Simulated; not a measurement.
# Ta: single points about a listed cell, part 2 of 2

How do energy, forces, pressure and gap of Ta change under random distortions, further strains and shifts, swapped elements? Each case is one self-consistent run.

DFT PBE, scalar-relativistic, plane waves, PAW.

## Step 7: A change within the space group

What differs from the listed cell: strain xx, yy, zz, yz, xz, xy = +4.3, +4.3, +4.3, +0.0, +0.0, +0.0 %.

Input file input.yaml:

```yaml
crystal:
  lattice:
    - [0.0, 2.1999704, 2.1999704]
    - [2.1999704, 0.0, 2.1999704]
    - [2.1999704, 2.1999704, 0.0]
  atoms:
    - { symbol: Ta, position: [0.0, 0.0, 0.0] }
basis:
  ecutwfc: 420
kpoints:
  mp_grid: { grid: [18, 18, 18] }
hamiltonian:
  xc: pbe
scf:
  occupations: { method: gaussian, width: 0.1 }
output:
  forces: true
  stress: true
  eigenvalues: true
```

Started as:

```console
$ dft run input.yaml --threads 1 --pin off --max-ram 1331MiB --backend cpu --events-out ev --progress --plain --runs-dir out
```

Output, cut to the lines that bear on the results:

```text
Warning: RAYON_NUM_THREADS=1 ignored (pool sized by the plan → 1); use --threads N
[...]
Pseudopotentials: kind: paw
Pseudopotential: Ta, paw, valence charge 13, recommended cutoff 420 eV (normal), Ta.paw
Functional definition: PBE
[...]
Crystal: 1 atoms, lattice volume = 21.295 Å³
Basis set: ecut = 420 eV, 411 PW (Γ), exchange–correlation on 48×48×48 points (8 copies of the dense FFT grid, shifted against one another)
Bands: 11, of which v1, the nominal top of the filled ones, is band 7 counted from 1 (6 counted from 0)
Symmetry: 48 space group operations
Space group: Fm-3m (ITA 225), of the structure as read, at distance tolerance 2.8e-5 Å
k-points: 195 of 5832
[...]
SCF iter   1: F=—  HF=-9931.854982 eV  |F-HF|=—  |Δ(HF+E_count)|=         —  Δρ=3.32e-3  dr2=1.74e-3  ethr=1.77e-3  ⟨swp⟩=5.1  Hψ=11992  notcnv=0
[...]
SCF iter   6: F=-9931.854980 eV  HF=-9931.854980 eV  |F-HF|=2.33e-9  |Δ(HF+E_count)|=   3.04e-8  Δρ=8.47e-6  dr2=5.75e-9  ethr=7.69e-10  ⟨swp⟩=5.0  Hψ=6761  notcnv=0
[...]
SCF converged after 6 iterations
Free energy (F): -9931.854980 eV
[...]
E sigma→0 (E₀):  -9931.851381 eV
Entropy (-TS):   -0.007199 eV (-7.199 meV/atom)
Fermi energy:    15.666851 eV
[...]
--- Forces (eV/Å), atoms counted from 1 ---
  atom   1  Ta    -0.00000000    -0.00000000    -0.00000000
[...]
--- Stress (GPa, compression-positive) ---
      -18.589417      -0.000000       0.000000
       -0.000000     -18.589417       0.000000
        0.000000      -0.000000     -18.589417
  P = ⅓ Tr σ = -18.5894 GPa (-185.894 kbar)
--- Band table (eV; the first three rows and the last of 195) ---
  k-point 0: bands = ["-52.2463", "-18.3552", "-18.3552", "-18.3552", "8.0993", "16.1336", "16.1336", "16.1336", "18.6522", "18.6522", "27.5058"]
[...]
```

It took 4.6 s on 1 thread of an x86-64 CPU, shared host; peak memory 0.35 GiB.

## Step 8: One element swapped, cell strained: Ta → V, first probe

Against the listed cell: V takes all sites of Ta, and lengths are scaled by 0.940 as a first guess of the size; strain xx, yy, zz, yz, xz, xy = -3.4, -3.4, -3.4, +0.0, +0.0, +0.0 %.

Input file input.yaml:

```yaml
crystal:
  lattice:
    - [0.0, 1.915250376, 1.915250376]
    - [1.915250376, 0.0, 1.915250376]
    - [1.915250376, 1.915250376, 0.0]
  atoms:
    - { symbol: V, position: [0.0, 0.0, 0.0], spin: 2.0 }
basis:
  ecutwfc: 420
kpoints:
  mp_grid: { grid: [8, 8, 8] }
hamiltonian:
  xc: pbe
scf:
  occupations: { method: gaussian, width: 0.1 }
  lower_state_search: "off"
output:
  forces: true
  stress: true
  eigenvalues: true
  populations: true
magnetization:
  spin_polarized: true
```

Started as:

```console
$ dft run input.yaml --threads 1 --pin off --max-ram 1331MiB --backend cpu --events-out ev --progress --plain --runs-dir out
```

Output, cut to the lines that bear on the results:

```text
Warning: RAYON_NUM_THREADS=1 ignored (pool sized by the plan → 1); use --threads N
[...]
[... 1 set-up line as earlier in the session ...]
Pseudopotential: V, paw, valence charge 13, recommended cutoff 420 eV (normal), V.paw
[... 1 set-up line as earlier in the session ...]
[...]
Crystal: 1 atoms, lattice volume = 14.051 Å³
Basis set: ecut = 420 eV, 283 PW (Γ), exchange–correlation on 40×40×40 points (8 copies of the dense FFT grid, shifted against one another)
Bands: 12, of which v1, the nominal top of the filled ones, is band 7 counted from 1 (6 counted from 0)
[... 1 set-up line as earlier in the session ...]
Space group: Fm-3m (ITA 225), of the structure as read, at distance tolerance 2.4e-5 Å
Magnetic group: BNS 225.116 (UNI 1618), of the structure as read, at distance tolerance 2.4e-5 Å
k-points: 29 of 512
[...]
Starting moments: Σ|m| = 2 μB on 1 of 1 site
[...]
SCF iter   1: F=—  HF=-2912.000513 eV  |F-HF|=—  |Δ(HF+E_count)|=         —  Δρ=1.28e-1 (↑1.28e-1 ↓6.24e-2)  dr2=7.40e-1  dr2_m=1.11e0  M=1.100 μB ∫|m|=1.100 μB  β_m=0.30  ethr=3.10e-3  ⟨swp⟩=4.2  Hψ=3334  notcnv=0
[...]
WARN: the starting moments were not kept: the SCF closed with an absolute magnetisation of 1.9e-5 μB, where they sum to 2 μB in size (1 site). That is at most 0.1 of that sum. Measured as dr2_m measures the in/out step, that magnetisation stands 2.2e-10 eV from none, at or under the [...]
SCF converged after 19 iterations
Magnetization: 0.0000 μB (6.5000 up, 6.5000 down)
Absolute magnetization: 0.0000 μB (∫|ρ↑−ρ↓|, with the PAW one-centre terms)
Spin contamination: 0.0000 ħ² per cell (⟨S²⟩ above its minimum at these occupations)
Per-site moments (μB) at R_I (Å): [(1.659500580135487e-5, 1.11728638604524)]
Free energy (F): -2912.160791 eV
[...]
E sigma→0 (E₀):  -2912.155097 eV
Entropy (-TS):   -0.011387 eV (-11.387 meV/atom)
Fermi energy:    16.048648 eV
[...]
--- Forces (eV/Å), atoms counted from 1 ---
  atom   1  V     -0.00000000    -0.00000000    -0.00000000
[...]
--- Stress (GPa, compression-positive) ---
       -1.457610       0.000000      -0.000000
       -0.000000      -1.457610       0.000000
       -0.000000      -0.000000      -1.457610
  P = ⅓ Tr σ = -1.4576 GPa (-14.576 kbar)
--- Band table (eV; the first three rows and the last of 58) ---
  k-point 0 ↑: bands = ["-48.0372", "-21.4051", "-21.4051", "-21.4051", "9.2343", "16.1958", "16.1958", "16.1958", "17.9113", "17.9113", "33.6471", "38.7285"]
[...]
--- Löwdin populations: 1 site ---
  site symbol       q [e]    m [muB]
     0      V     12.8413     0.0000
  spilling = 0.012209 (of n_electrons = 13.000000)
```

Run time: 3.5 s. Hardware: 1 thread of an x86-64 CPU, shared host; peak memory 0.28 GiB.

Site by site:

```csv
atom,Löwdin electrons
V1,12.84
```

The Löwdin counts miss 0.16 of the 13 electrons, which the atomic orbitals do not span, so they are no charges.

## Step 9: One element swapped, cell strained: Ta → V

Input file input.yaml:

```yaml
crystal:
  lattice:
    - [0.0, 1.915250376, 1.915250376]
    - [1.915250376, 0.0, 1.915250376]
    - [1.915250376, 1.915250376, 0.0]
  atoms:
    - { symbol: V, position: [0.0, 0.0, 0.0] }
basis:
  ecutwfc: 420
kpoints:
  mp_grid: { grid: [18, 18, 18] }
hamiltonian:
  xc: pbe
scf:
  occupations: { method: gaussian, width: 0.1 }
output:
  forces: true
  stress: true
  eigenvalues: true
```

Started as:

```console
$ dft run input.yaml --threads 1 --pin off --max-ram 1331MiB --backend cpu --events-out ev --progress --plain --runs-dir out
```

Output, cut to the lines that bear on the results:

```text
Warning: RAYON_NUM_THREADS=1 ignored (pool sized by the plan → 1); use --threads N
[...]
[... 3 set-up lines as earlier in the session ...]
[...]
Crystal: 1 atoms, lattice volume = 14.051 Å³
Basis set: ecut = 420 eV, 283 PW (Γ), exchange–correlation on 40×40×40 points (8 copies of the dense FFT grid, shifted against one another)
Bands: 11, of which v1, the nominal top of the filled ones, is band 7 counted from 1 (6 counted from 0)
[... 2 set-up lines as earlier in the session ...]
k-points: 195 of 5832
[...]
SCF iter   1: F=—  HF=-2912.170801 eV  |F-HF|=—  |Δ(HF+E_count)|=         —  Δρ=1.99e-3  dr2=3.41e-4  ethr=1.77e-3  ⟨swp⟩=4.0  Hψ=10697  notcnv=0
[...]
SCF iter   6: F=-2912.170825 eV  HF=-2912.170825 eV  |F-HF|=1.32e-10  |Δ(HF+E_count)|=   3.22e-8  Δρ=1.51e-6  dr2=1.10e-10  ethr=1.26e-10  ⟨swp⟩=2.3  Hψ=6695  notcnv=0
[...]
SCF converged after 6 iterations
Free energy (F): -2912.170825 eV
[...]
E sigma→0 (E₀):  -2912.166230 eV
Entropy (-TS):   -0.009190 eV (-9.190 meV/atom)
Fermi energy:    16.033595 eV
[...]
--- Forces (eV/Å), atoms counted from 1 ---
  atom   1  V     -0.00000000    -0.00000000     0.00000000
[...]
--- Stress (GPa, compression-positive) ---
       -1.896241      -0.000000      -0.000000
       -0.000000      -1.896241       0.000000
       -0.000000      -0.000000      -1.896241
  P = ⅓ Tr σ = -1.8962 GPa (-18.962 kbar)
--- Band table (eV; the first three rows and the last of 195) ---
  k-point 0: bands = ["-48.0233", "-21.3918", "-21.3918", "-21.3918", "9.2348", "16.2054", "16.2054", "16.2054", "17.9216", "17.9216", "33.6463"]
[...]
```

Run time: 4 s. Hardware: 1 thread of an x86-64 CPU, shared host; peak memory 0.33 GiB.

## Step 10: Variant: mixing.algorithm anderson, mixing.beta 0.05

input.yaml: that of step 9 with these lines changed.

```diff
@@ -15,5 +15,6 @@
   occupations: { method: gaussian, width: 0.1 }
+  mixing: { algorithm: anderson, beta: 0.05 }
 output:
   forces: true
+  eigenvalues: true
   stress: true
-  eigenvalues: true
```

Started as:

```console
$ dft run input.yaml --threads 1 --pin off --max-ram 1331MiB --backend cpu --events-out ev --progress --plain --runs-dir out
```

Output, cut to the lines that bear on the results:

```text
Warning: RAYON_NUM_THREADS=1 ignored (pool sized by the plan → 1); use --threads N
[...]
[... 3 set-up lines as earlier in the session ...]
[...]
Crystal: 1 atoms, lattice volume = 14.051 Å³
Basis set: ecut = 420 eV, 283 PW (Γ), exchange–correlation on 40×40×40 points (8 copies of the dense FFT grid, shifted against one another)
Bands: 11, of which v1, the nominal top of the filled ones, is band 7 counted from 1 (6 counted from 0)
[... 2 set-up lines as earlier in the session ...]
k-points: 195 of 5832
[...]
SCF iter   1: F=—  HF=-2912.170801 eV  |F-HF|=—  |Δ(HF+E_count)|=         —  Δρ=1.99e-3  dr2=3.41e-4  ethr=1.77e-3  ⟨swp⟩=4.0  Hψ=10697  notcnv=0
[...]
SCF iter   7: F=-2912.170825 eV  HF=-2912.170825 eV  |F-HF|=1.27e-9  |Δ(HF+E_count)|=   3.89e-8  Δρ=3.09e-6  dr2=2.80e-10  ethr=7.69e-10  ⟨swp⟩=4.4  Hψ=8809  notcnv=0
[...]
SCF converged after 7 iterations
Stability not checked: this state was not tested for a lower state beside it, because the mixer in use, unlike msr1, does not test its closes by its own steps (another_mixer; see scf.mixing.algorithm and scf.lower_state_search)
Free energy (F): -2912.170825 eV
[...]
E sigma→0 (E₀):  -2912.166230 eV
Entropy (-TS):   -0.009190 eV (-9.190 meV/atom)
Fermi energy:    16.033594 eV
[...]
--- Forces (eV/Å), atoms counted from 1 ---
  atom   1  V     -0.00000000    -0.00000000    -0.00000000
[...]
--- Stress (GPa, compression-positive) ---
       -1.896172      -0.000000       0.000000
       -0.000000      -1.896172      -0.000000
        0.000000      -0.000000      -1.896172
  P = ⅓ Tr σ = -1.8962 GPa (-18.962 kbar)
--- Band table (eV; the first three rows and the last of 195) ---
  k-point 0: bands = ["-48.0233", "-21.3918", "-21.3918", "-21.3918", "9.2348", "16.2054", "16.2054", "16.2054", "17.9216", "17.9216", "33.6463"]
[...]
```

Wall time 3.5 s (1 thread of an x86-64 CPU, shared host); peak memory 0.32 GiB.

```csv
run,ending,energy change,pressure (GPa),gap (eV),force (eV/Å),cycles,time
step 9,converged,0,-1.9,0.00,0.00,6,4 s
variant,converged,0.0 meV/atom,-1.9,0.00,0.00,7,3.5 s
```

The changed mixing doesn't alter the result here (within 0.5 meV/atom). Cost: 7 SCF cycles against 6.

## Step 11: All points side by side

This closing draws on all 2 parts.

| step | case | energy (meV/atom) | pressure (GPa) | largest force (eV/Å) | gap on the mesh (eV) |
| --- | --- | --- | --- | --- | --- |
| 2 | a random distortion, cell strained | +0.0 | -19.4 | 0.00 | 0.00 |
| 3 | a distortion of lower symmetry | -127.5* | 16.2 | 0.00 | 0.00 |
| 6 | a random distortion, cell strained | -118.5 | -11.4 | 0.00 | 0.00 |
| 7 | a change within the space group | -19.0* | -18.6 | 0.00 | 0.00 |
| 9 | one element swapped, cell strained: Ta → V | n/a | -1.9 | 0.00 | 0.00 |

Energies are counted from step 2, with the smearing taken to zero; a star marks another k mesh, which can shift energies by itself, so starred rows don't rank against the others. Other atoms or functionals have another zero of energy (n/a). A gap of 0.00 means none on the mesh at this level.

What this shows: With one atom in the cell, moving it shifts the whole crystal, so no force arises from that. The distorted cells of the listed formula and level show no gap on the mesh. Spin-orbit coupling is left out for Ta.
